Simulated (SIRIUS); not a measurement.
CuCl under changes of volume

One of the cells (21.675 Å³/atom); the others are scaled copies at fixed shape and fractional positions:

```xyz
4
Lattice="3.9359 0.0000 0.0000 -1.9679 3.4086 0.0000 0.0000 0.0000 6.4625" Properties=species:S:1:pos:R:3 pbc="T T T"
Cu    1.9679    1.1362    3.2313
Cu    0.0000    2.2724    0.0000
Cl    1.9679    1.1362    5.7193
Cl    0.0000    2.2724    2.4881
```

```yaml
Program: SIRIUS 7.12.0
Functional: PBEsol
Potentials_or_basis: all-electron FP-LAPW
Cutoff: 216 eV
Basis: apw+lo standard
k_mesh: 8 × 8 × 4
Occupations: fermi-dirac, width 0.05 eV
Spin: no spin polarisation
```

```csv
volume (Å³/atom),energy over the lowest point (meV/atom),gap on the mesh (eV)
19.975,0.00,0.44
20.400,11.17,0.40
20.825,?,?
21.675,55.54,0.31
22.100,73.40,0.29
22.525,92.17,0.27
```

Question: What does the run at 20.825 Å³/atom give?

Answer: Energy over the lowest point 24.27 meV/atom; gap on the mesh 0.37 eV.

Worked out: A Birch-Murnaghan fit of order 3 (a polynomial in V^(-2/3)) to the other rows has no minimum within the range. It gives 24.30 meV/atom at 20.825 Å³/atom, against the run's 24.27. A straight line through the other rows of the gap, of slope -1.42 eV per unit of ln V (its deformation potential), gives 0.37 eV, against the run's 0.37.

Energies are extrapolated to zero smearing.

Time and hardware: 6 timed runs behind this (PBEsol equation of state; inputs of 4 atoms) took 5.9 to 7.5 min of wall time each (median 6.6 min), on one thread of Intel Xeon at 2.5 GHz (Skylake/Cascade Lake). The hosts were shared with other jobs, which can slow a run.
